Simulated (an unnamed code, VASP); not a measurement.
AlPt: VASP beside the unnamed code

The input INCAR:

```
SYSTEM = AlPt
PREC = Accurate
ENCUT = 600
EDIFF = 1E-7
ISMEAR = 0
SIGMA = 0.1
LREAL = .False.
LASPH = .True.
NELM = 100
ALGO = Normal
ISIF = 3
LWAVE = .False.
LCHARG = .False.
GGA = PS
IBRION = 2
NSW = 80
EDIFFG = -0.05
```

File KPOINTS:

```
regular mesh
0
Gamma
  6 6 6
  0 0 0
```

File POSCAR:

```
AlPt
1.0
    2.9551260095      0.0000000000      0.0000000000
    0.0000000000      2.9551260095      0.0000000000
    0.0000000000      0.0000000000      2.9551260095
Al Pt
1 1
Direct
    0.5000000000      0.5000000000      0.5000000000
    0.0000000000      0.0000000000      0.0000000000
```

Input for the unnamed code:

```yaml
crystal:
  lattice:
    - [2.9551260095, 0.0, 0.0]
    - [0.0, 2.9551260095, 0.0]
    - [0.0, 0.0, 2.9551260095]
  atoms:
    - { symbol: Al, position: [0.5, 0.5, 0.5] }
    - { symbol: Pt, position: [0.0, 0.0, 0.0] }
basis:
  ecutwfc: 420
kpoints:
  mp_grid: { grid: [6, 6, 6] }
hamiltonian:
  xc: pbesol
scf:
  occupations: { method: gaussian, width: 0.1 }
output:
  forces: true
  stress: true
  eigenvalues: true
relax:
  adjacent_minimum: "off"
  f_tol: 0.05
  max_steps: 60
  cell: { stress_tol: 0.5 }
```

Alike in both runs: task relaxation of cell and atoms; functional PBEsol; k mesh 6 × 6 × 6; occupations gaussian, width 0.1 eV; no spin polarisation.

|  | VASP | unnamed code |
| --- | --- | --- |
| version | VASP 6.6.1 | unnamed code |
| potentials or method | VASP PAW PBE potentials, release 64 (Al, Pt) | scalar-relativistic, plane waves, PAW |
| plane-wave cutoff (eV) | 600 | 420 |
| valence electrons in the cell | 13 | 21 |

The unnamed code gave:

| Quantity | Value |
| --- | --- |
| gap on the k mesh at the Fermi level, each at its own relaxed structure (eV) | none |
| relaxed volume (Å³/atom) | 14.35 |
| relaxed cell length with the largest relative difference (Å) | 3.061 |
| energy change over the relaxation (meV/atom) | -112 |

What did VASP give for the same quantities?

gap on the k mesh at the Fermi level, each at its own relaxed structure (eV): none; relaxed volume (Å³/atom): 14.37; relaxed cell length with the largest relative difference (Å): 3.063; energy change over the relaxation (meV/atom): -113.

A gap of «none» marks a metal or a gap that the smearing closes. The two sets of potentials don't hold the same shells in valence.

Caveats: the PAW data sets were made with another functional, which shifts forces and pressure a little (VASP). Spin-orbit coupling is left out, which matters for the levels of Pt.

Run times:

|  | VASP | unnamed code |
| --- | --- | --- |
| wall time | not given | 2.1 s |
| run on | 1 core | 1 thread |
| processor | Intel Xeon 6975P-C (Granite Rapids) | Intel Xeon 6975P-C (Granite Rapids) |
| launch command | `mpirun -np 1 vasp_std > vasp.out` | `dft run input.yaml --threads 1 --pin off --max-ram 2560MiB --backend cpu --events-out ev --progress --plain --runs-dir out` |

Each time is that of a single run on a host shared with other jobs, which can slow it. The unnamed code's time covers its whole relaxation, of 5 steps. The unnamed code was a development build. These times show the scale of the cost.
